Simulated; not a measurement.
# BaCu2Se2: the band gap up the ladder of functionals

The task here is to estimate one member of a computed series from the others.

The runs shown are made with an electronic-structure code. PAW datasets, plane waves. (Simulation; spin polarisation is off.)

## Starting point

The cell was relaxed beforehand with r2SCAN.

The symmetry is I4/mmm (No. 139, tetragonal); conventional cell a = 4.037 Å, c = 13.191 Å, 21.50 Å³ an atom. Ba has 8 Se at 3.39 Å and 8 Cu at 3.87 Å; Cu has 4 Se at 2.50 Å and 4 Cu at 2.85 Å; Se has 4 Cu at 2.50 Å and 4 Ba at 3.39 Å.

The structure in full:

```cif
data_structure
_symmetry_space_group_name_H-M 'I4/mmm'
_symmetry_Int_Tables_number 139
_cell_length_a 4.0374
_cell_length_b 4.0374
_cell_length_c 13.1914
_cell_angle_alpha 90.000
_cell_angle_beta 90.000
_cell_angle_gamma 90.000
_cell_volume 215.02
loop_
_atom_site_label
_atom_site_type_symbol
_atom_site_symmetry_multiplicity
_atom_site_Wyckoff_symbol
_atom_site_fract_x
_atom_site_fract_y
_atom_site_fract_z
_atom_site_occupancy
Ba1 Ba 2 a 0.00000 0.00000 0.00000 1
Cu1 Cu 4 d 0.00000 0.50000 0.25000 1
Se1 Se 4 e 0.00000 0.00000 0.36206 1
```

Set-up of the first run:

The input, input.yaml:

```yaml
crystal:
  lattice:
    - [-2.0186796469, 2.0186796469, 6.5956812737]
    - [2.0186796469, -2.0186796469, 6.5956812737]
    - [2.0186796469, 2.0186796469, -6.5956812737]
  atoms:
    - { symbol: Ba, position: [0.0, 0.0, 0.0] }
    - { symbol: Cu, position: [0.75, 0.25, 0.5] }
    - { symbol: Cu, position: [0.25, 0.75, 0.5] }
    - { symbol: Se, position: [0.3620649044, 0.3620649044, 0.0] }
    - { symbol: Se, position: [0.6379350956, 0.6379350956, 0.0] }
kpoints:
  mp_grid: { grid: [10, 10, 10] }
  band_path:
    path:
      - [[0.0, 0.0, 0.0], [-2.655116225404e-18, 2.655116225404e-18, 0.5], [0.25, 0.25, 0.25], [1.566593373608e-17, 0.5, -1.566593373608e-17], [0.0, 0.0, 0.0], [0.5, 0.5, -0.5], [0.273418307029, 0.726581692971, -0.273418307029]]
      - [[-0.273418307029, 0.273418307029, 0.273418307029], [0.0, 0.0, 0.0]]
      - [[-2.655116225404e-18, 2.655116225404e-18, 0.5], [-0.04683661405807, 0.04683661405807, 0.5]]
      - [[0.5, 0.5, -0.04683661405807], [0.5, 0.5, -0.5]]
    npoints: 10
hamiltonian:
  xc: pbe
scf:
  occupations: { method: fermi_dirac, width: 0.02 }
  n_extra_bands: 5
output:
  forces: true
  stress: true
  eigenvalues: true
  write_density: true
  write_potential: true
  elf: true
  volumetric_format: npy
```

Command:

```bash
$ dft run input.yaml --threads 2 --pin off --max-ram 29491MiB --backend cpu --events-out ev --progress --plain --runs-dir out
```

Steps of the session up to this table: Band structure with PBE; r2SCAN; Single point with HSE06; PBE+SOC; PBE0 at the same geometry; LDA.

One table of the session follows, with a row left open; its other results are not shown here.

```
  level  gap (eV)
    PBE      0.45
 r2SCAN      0.70
  HSE06         ?
PBE+SOC      0.38
   PBE0      1.87
    LDA      0.38
```

Estimate the missing values for HSE06.

The run gave: gap (eV): 1.23. In the column «gap (eV)» it lies between r2SCAN (0.70) and PBE0 (1.87).

Meshes: PBE 10×10×10, r2SCAN 10×10×10, HSE06 6×6×6, PBE+SOC 10×10×10, PBE0 6×6×6, LDA 10×10×10

What this shows: LDA gives the least gap, 0.38 eV, and PBE0 the largest, 1.87 eV. Against HSE06, PBE is short by 0.78 eV, at 37 % of it, and r2SCAN 57 %. PBE0 lies 0.65 eV above HSE06, which differs from it by screening the long-range exchange.

Limits of these values: Warnings in the runs' records: stress exchange threshold loose, stress scf threshold loose.

Run times: 6 timed runs behind this (inputs of 5 atoms) took 15 s to 3.2 min of wall time each (median 34 s), on 2 threads of AMD EPYC 7R13 (Zen 3), plus one NVIDIA H100 GPU for 3 of the runs. For example: LDA single point, 15 s on 2 threads; PBE band structure, 22 s on 2 threads; r2SCAN single point, 36 s on 2 threads; HSE06 single point, 2.8 min on one NVIDIA H100 GPU, with 2 threads; PBE0 single point, 3.2 min on one NVIDIA H100 GPU, with 2 threads. The times give a sense of scale, and aren't a controlled comparison. The hosts were shared with other jobs. The program was a development build.
